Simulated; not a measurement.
input.yaml

```yaml
crystal:
  lattice:
    - [5.6492988036, -0.138725668, -0.0109786953]
    - [-2.9447893544, 5.1005158993, 2.84407e-05]
    - [-0.01019733, -0.005856928, 5.635358322]
  atoms:
    - { symbol: Cs, position: [0.3308620947, 0.6671934776, 0.2651380916] }
    - { symbol: Cs, position: [0.6691379053, 0.3363313829, 0.7348619084] }
    - { symbol: Pt, position: [0.0, -0.0041200703, 0.0] }
    - { symbol: C, position: [-0.0247503004, -0.0120775453, 0.3982830674] }
    - { symbol: C, position: [0.0247503004, 0.0126727551, 0.6017169326] }
basis:
  ecutwfc: 420
kpoints:
  mp_grid: { grid: [6, 6, 6] }
hamiltonian:
  xc: pbe
scf:
  occupations: { method: gaussian, width: 0.02 }
output:
  forces: true
  stress: true
  eigenvalues: true
```

Run as
```bash
dft run input.yaml --threads 1 --pin off --max-ram 1331MiB --backend cpu --events-out ev --progress --plain --runs-dir out
```

Method: DFT PBE, scalar-relativistic, plane waves, PAW.

From the run's log, abridged (iterations and final results):

```
SCF iter   1: F=—  HF=-24365.556115 eV  |F-HF|=—  |Δ(HF+E_count)|=         —  Δρ=2.55e-3  dr2=1.85e-2  ethr=1.77e-3  ⟨swp⟩=7.6  Hψ=15519  notcnv=0
SCF iter   2: F=—  HF=-24365.557353 eV  |F-HF|=—  |Δ(HF+E_count)|=   1.24e-3  Δρ=1.32e-3  dr2=2.97e-3  ethr=4.19e-5  ⟨swp⟩=2.2  Hψ=5276  notcnv=0  defer=112
SCF iter   3: F=—  HF=-24365.558413 eV  |F-HF|=—  |Δ(HF+E_count)|=   1.06e-3  Δρ=6.36e-4  dr2=9.05e-4  ethr=6.74e-6  ⟨swp⟩=2.0  Hψ=4905  notcnv=0
automatic band count: iteration 3 solves 26 bands in place of 27: the levels show a gap, and the empty bands left out lie too high to hold charge; the band table lists the bands solved (type scf.n_extra_bands for more)
SCF iter   4: F=—  HF=-24365.558975 eV  |F-HF|=—  |Δ(HF+E_count)|=   5.62e-4  Δρ=2.86e-4  dr2=2.54e-4  ethr=2.06e-6  ⟨swp⟩=2.1  Hψ=4380  notcnv=0
SCF iter   5: F=—  HF=-24365.559130 eV  |F-HF|=—  |Δ(HF+E_count)|=   1.55e-4  Δρ=7.92e-5  dr2=2.25e-5  ethr=5.78e-7  ⟨swp⟩=2.0  Hψ=4462  notcnv=0
SCF iter   6: F=—  HF=-24365.559139 eV  |F-HF|=—  |Δ(HF+E_count)|=   9.28e-6  Δρ=1.76e-5  dr2=9.63e-7  ethr=5.11e-8  ⟨swp⟩=2.0  Hψ=4688  notcnv=0
SCF iter   7: F=-24365.559141 eV  HF=-24365.559141 eV  |F-HF|=1.53e-7  |Δ(HF+E_count)|=   1.85e-6  Δρ=5.29e-6  dr2=9.28e-8  ethr=2.27e-10  ⟨swp⟩=5.6  Hψ=15126  notcnv=0
SCF 1 converged in 7 iterations: F = -24365.559141 eV  dr2 = 9.28e-8
SCF converged after 7 iterations
Free energy (F): -24365.559141 eV
Harris-Foulkes:  -24365.559141 eV  (|F-HF|=1.53e-7)
Internal energy: -24365.559141 eV  (E = F + TS)
E sigma→0 (E₀):  -24365.559141 eV
Fermi energy:    6.451588 eV
--- Per-component energies (eV) ---
  E_band       = -505.754345
  E_kinetic    = 1098.681263
  E_local      = -4229.981789  (includes V_loc(G=0)·N_el)
  E_nonlocal   = 317.898335
  E_hartree    = 1662.038048
  E_xc         = -704.701324
  E_vxc        = -671.893556  (∫ρ·V_xc dr)
  E_paw        = -19786.389389  (= ΣΔE_a)
  E_vpaw       = -344.523317  (= ΣTr[D̂ρ^β])
  E_aug_tail   = 0.000219  (compensation charges beyond the density's cutoff)
  E_ewald      = -2723.104505
  E_smearing   =  0.000000  (= −TS)
--- Forces (eV/Å), atoms counted from 1 ---
  atom   1  Cs    -0.09207134    -0.06859461    -0.07458563
  atom   2  Cs     0.10546114     0.04545301     0.07458501
  atom   3  Pt    -0.08510488     0.14743290    -0.00005402
  atom   4  C     -0.72411815    -0.50097296   -10.96712481
  atom   5  C      0.79578664     0.37666295    10.96686898
--- Stress (GPa, compression-positive) ---
        0.062114       0.732495       2.359741
        0.732495      -0.783663       1.362355
        2.359740       1.362354      -0.522677
  P = ⅓ Tr σ = -0.4147 GPa (-4.147 kbar)
--- Band table (eV; the first three rows and the last of 112) ---
  k-point 0: bands = ["-90.7858", "-45.3251", "-44.8694", "-44.8646", "-16.2516", "-16.1260", "-8.0045", "-3.4067", "-3.2182", "-3.1668", "-2.8771", "-2.8624", "-2.8339", "0.9489", "1.2037", "2.9421", "2.9832", "4.1772", "4.2364", "4.2919", "4.8266", "4.8285", "8.4483", "8.8272", "9.3225", "9.5489"]
  k-point 1: bands = ["-90.7858", "-45.3251", "-44.8694", "-44.8646", "-16.2437", "-16.1335", "-7.9913", "-3.3850", "-3.1970", "-3.1462", "-2.9021", "-2.8857", "-2.8816", "0.2079", "2.0707", "2.7841", "2.8265", "4.2440", "4.5177", "4.5584", "4.8283", "4.8343", "8.6165", "8.6477", "8.9040", "9.0262"]
  k-point 2: bands = ["-90.7858", "-45.3251", "-44.8694", "-44.8646", "-16.2230", "-16.1532", "-7.9644", "-3.3159", "-3.1460", "-3.0912", "-3.0177", "-2.9570", "-2.9340", "-0.3671", "2.5603", "2.5934", "2.9450", "4.3649", "4.8149", "4.8270", "5.0473", "5.0777", "7.8899", "8.1705", "9.1104", "9.5299"]
  k-point 111: bands = ["-90.7858", "-45.3251", "-44.8694", "-44.8647", "-16.1914", "-16.1771", "-7.9773", "-3.4985", "-3.3846", "-3.1480", "-2.9712", "-2.8625", "-2.7906", "-0.4021", "2.4832", "2.6747", "3.4568", "4.5337", "4.7679", "4.7789", "5.2988", "5.3650", "7.5821", "8.7046", "9.5176", "9.6807"]
```

Self-consistency was reached.

Spin–orbit coupling is left out, which can shift energies with elements as heavy as these.

The PBE single point behind this (5 atoms in its input) took 54 s on one thread (processor not recorded). The program was a development build.
